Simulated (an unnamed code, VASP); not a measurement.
# ZrSe2: VASP beside the unnamed code

POSCAR

```
ZrSe2
1.0
    3.7980000000      0.0000000000      0.0000000000
   -1.8990000000      3.2891644836      0.0000000000
    0.0000000000      0.0000000000      6.1920000000
Zr Se
1 2
Direct
    0.0000000000      0.0000000000      0.0000000000
    0.6666666667      0.3333333333      0.7500000000
    0.3333333333      0.6666666667      0.2500000000
```

INCAR.step1

```
SYSTEM = ZrSe2
PREC     = Accurate       ! precision mode
ENCUT    = 520            ! plane-wave cutoff, eV
EDIFF    = 1E-5           ! SCF threshold, eV
ISMEAR   = -1             ! smearing method
SIGMA    = 0.05           ! smearing width, eV
LREAL    = .FALSE.        ! projectors in reciprocal space
LASPH    = .TRUE.         ! aspherical terms in the spheres
NELM     = 80             ! most SCF steps
ALGO     = Normal         ! electronic algorithm
ISIF     = 2              ! what is computed and relaxed
LWAVE    = .TRUE.         ! write WAVECAR
LCHARG   = .FALSE.        ! write CHGCAR
LMAXMIX  = 4              ! l up to which the mixer works
GGA      = PE             ! functional
```

Contents of INCAR.step2:

```
SYSTEM = ZrSe2
PREC     = Accurate       ! precision mode
ENCUT    = 520            ! plane-wave cutoff, eV
EDIFF    = 1E-6           ! SCF threshold, eV
ISMEAR   = -1             ! smearing method
SIGMA    = 0.05           ! smearing width, eV
LREAL    = .FALSE.        ! projectors in reciprocal space
LASPH    = .TRUE.         ! aspherical terms in the spheres
NELM     = 80             ! most SCF steps
ALGO     = Normal         ! electronic algorithm
ISIF     = 2              ! what is computed and relaxed
LWAVE    = .FALSE.        ! write WAVECAR
LCHARG   = .FALSE.        ! write CHGCAR
LMAXMIX  = 4              ! l up to which the mixer works
GGA      = PE             ! functional
LHFCALC  = .TRUE.         ! exact exchange
AEXX     = 0.25           ! exact-exchange fraction
PRECFOCK = Fast         
ISTART   = 1
```

KPOINTS

```
Automatic mesh
0
G
  4 4 3
  0 0 0
```

The input KPOINTS_OPT:

```
path GMKGALHA,LM,KH
12
line-mode
reciprocal
 0.0000000000  0.0000000000  0.0000000000  G
 0.5000000000  0.0000000000  0.0000000000  M

 0.5000000000  0.0000000000  0.0000000000  M
 0.3333333333  0.3333333333  0.0000000000  K

 0.3333333333  0.3333333333  0.0000000000  K
 0.0000000000  0.0000000000  0.0000000000  G

 0.0000000000  0.0000000000  0.0000000000  G
 0.0000000000  0.0000000000  0.5000000000  A

 0.0000000000  0.0000000000  0.5000000000  A
 0.5000000000  0.0000000000  0.5000000000  L

 0.5000000000  0.0000000000  0.5000000000  L
 0.3333333333  0.3333333333  0.5000000000  H

 0.3333333333  0.3333333333  0.5000000000  H
 0.0000000000  0.0000000000  0.5000000000  A

 0.5000000000  0.0000000000  0.5000000000  L
 0.5000000000  0.0000000000  0.0000000000  M

 0.3333333333  0.3333333333  0.0000000000  K
 0.3333333333  0.3333333333  0.5000000000  H
```

The input input.yaml:

```yaml
crystal:
  lattice:
    - [3.798, 0.0, 0.0]
    - [-1.899, 3.2891644836, 0.0]
    - [0.0, 0.0, 6.192]
  atoms:
    - { symbol: Zr, position: [0.0, 0.0, 0.0] }
    - { symbol: Se, position: [0.6666666667, 0.3333333333, 0.75] }
    - { symbol: Se, position: [0.3333333333, 0.6666666667, 0.25] }
hamiltonian:
  xc: pbe0
  pseudopotentials: { kind: paw }
kpoints:
  mp_grid: { grid: [4, 4, 3] }
  band_path:
    path:
      - [[0.0, 0.0, 0.0], [0.5, 0.0, 0.0], [0.3333333333, 0.3333333333, 0.0], [0.0, 0.0, 0.0], [0.0, 0.0, 0.5], [0.5, 0.0, 0.5], [0.3333333333, 0.3333333333, 0.5], [0.0, 0.0, 0.5]]
      - [[0.5, 0.0, 0.5], [0.5, 0.0, 0.0]]
      - [[0.3333333333, 0.3333333333, 0.0], [0.3333333333, 0.3333333333, 0.5]]
    npoints: 4
scf:
  occupations: { method: fermi_dirac, width: 0.05 }
  n_extra_bands: 7
output:
  forces: true
  stress: true
  eigenvalues: true
  fatbands: false
```

Alike in both runs: task band structure; functional PBE0; k mesh 4 × 4 × 3; occupations fermi-dirac, width 0.05 eV; no spin polarisation.

|  | VASP | unnamed code |
| --- | --- | --- |
| version | VASP 6.6.1 | unnamed code |
| potentials or method | VASP PAW PBE potentials, release 64 (Zr_sv, Se) | unnamed-code PAW |
| plane-wave cutoff (eV) | 520 | 420 |
| valence electrons in the cell | 24 | 44 |

```csv
,VASP,unnamed code,unnamed code less VASP
gap on the k mesh at the Fermi level (eV),1.79,1.74,-0.050
least direct gap on the mesh (eV),2.50,2.45,-0.052
pressure (GPa),0.9,1.1,+0.21
largest component of the traceless stress (GPa),0.39,0.40,+0.012
rms of the force components (eV/Å),0.013,0.019,+0.0063
```

Atom by atom the forces differ by 0.006 eV/Å (rms over components). The two sets of potentials don't hold the same shells in valence.

Caveats: the k mesh is coarse (spacing up to 0.48 Å⁻¹), so the values aren't converged, least of all with exact exchange; this functional lacks dispersion, which binds the layers, so the pressure and a relaxed spacing across them are unreliable; an unscreened hybrid on a path of extra k points without a Coulomb cutoff has errors near the mesh points, so the bands along the path aren't reliable (VASP); the PAW data sets were made with another functional, which shifts forces and pressure a little (VASP); the k mesh misses the band edges, so the gap on the mesh is wider than the one along the path (unnamed code); the PAW data sets come from PBE, with cores solved anew for the run's functional, which leaves a small shift of forces and pressure (unnamed code); the thresholds are loose for stress (unnamed code).

Run times:

|  | VASP | unnamed code |
| --- | --- | --- |
| wall time | not given | 7.3 min |
| run on | 1 core | 2 threads |
| processor | Intel Xeon Platinum 8375C (Ice Lake) | Intel Xeon at 2.5 GHz (Skylake/Cascade Lake) |
| launch command | `mpirun -np 1 vasp_std > vasp.out` | `dft run input.yaml --threads 2 --pin off --max-ram 5632MiB --backend cpu --events-out ev --progress --plain --runs-dir out` |

Each run was timed once on a shared host, so it is rough. A run may also have computed things that aren't shown. The unnamed code was a development build. These times show the scale of the cost.
